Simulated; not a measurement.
## CdTe: equation of state with r2SCAN

Crystal: CdTe.

```
Te Cd
1.0
     0.00000    3.20500    3.20500
     3.20500    0.00000    3.20500
     3.20500    3.20500    0.00000
Te Cd
1 1
Cartesian
  4.8075 4.8075 4.8075
  0.0000 0.0000 0.0000
```

```yaml
Program: an electronic-structure code
Task: equation of state
Functional: r2SCAN
Potentials_or_basis: built-in PAW
Cutoff: 500 eV
Density_cutoff: 2000 eV
k_mesh: 7 × 7 × 7
Occupations: fermi-dirac, width 0.05 eV
Spin: spin-orbit coupling, no magnetisation
```

```json
{"Equilibrium volume": "35.25 Å³/atom (rough: see the caveat)", "Bulk modulus": "40 GPa (rough)"}
```

Energy against volume, from the lowest point:
```csv
volume (Å³/atom),energy (meV/atom)
30.947,83.65
31.605,57.57
32.263,37.02
32.922,21.48
33.580,10.42
34.239,3.40
34.897,0.00
```

All runs of the series together: 2.3 min on 2 threads of Intel(R) Xeon(R) Platinum 8259CL CPU @ 2.50GHz (Skylake/Cascade Lake), on a shared host.

Caveat: the minimum lies near or beyond the end of the volumes run; the PAW data sets were made with another functional, which shifts forces and pressure a little.
